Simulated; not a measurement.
TlBi2:

```
Bi Tl
1.0
     5.70866    0.00000    0.00000
    -2.85433    4.94385    0.00000
     0.00000    0.00000    3.39376
Bi Tl
2 1
Direct
  0.33333 0.66667 0.50000
  0.66667 0.33333 0.50000
  0.00000 0.00000 0.00000
```

The cell is a database's computed one.

```yaml
Program: an electronic-structure code
Task: relaxation of cell and atoms
Functional: PBE
Dispersion: D3(BJ)
Potentials_or_basis: built-in PAW
Cutoff: "420 eV (not typed: the program's choice for these potentials)"
k_mesh: 6 × 6 × 8
Occupations: fermi-dirac, width 0.05 eV
Spin: no spin polarisation
```

At the start: volume 31.93 Å³/atom.

Q: Where does the relaxation end?

A: It ends after 4 steps and the volume is 30.95 Å³/atom (-3.1 %); space group P6/mmm (No. 191, to 0.05 Å).

Step by step:
```
step  energy change (eV)  largest force (eV/Å)  volume (Å³)
   1              0.0000                0.0000        95.78
   2             -0.0133                0.0000        92.44
   3             -0.0135                0.0000        92.84
   4             -0.0128                0.0000        92.84
```

Final structure:
```cif
data_structure
_symmetry_space_group_name_H-M 'P 1'
_symmetry_Int_Tables_number 1
_cell_length_a 5.6520
_cell_length_b 5.6520
_cell_length_c 3.3557
_cell_angle_alpha 90.000
_cell_angle_beta 90.000
_cell_angle_gamma 120.000
_cell_volume 92.84
loop_
_atom_site_label
_atom_site_type_symbol
_atom_site_fract_x
_atom_site_fract_y
_atom_site_fract_z
_atom_site_occupancy
Bi1 Bi 0.33333 0.66667 0.50000 1
Bi2 Bi 0.66667 0.33333 0.50000 1
Tl1 Tl 0.00000 0.00000 0.00000 1
```

Caveat: the plane-wave basis is chosen anew once the cell has moved, so the energies of steps on either side of that aren't comparable; pairwise dispersion overbinds metals, which lowers pressure and volume.

Timing: the PBE+D3(BJ) cell relaxation behind this (3 atoms in its input) needed 5.7 s (wall time) on 2 threads of Intel Xeon Platinum 8488C (Sapphire Rapids), with a peak memory of 0.48 GiB. Command: `dft run input.yaml --threads 2 --pin off --max-ram 5632MiB --backend cpu --events-out ev --progress --plain --runs-dir out`. The host was shared, so the time is rough. The program was a development build.
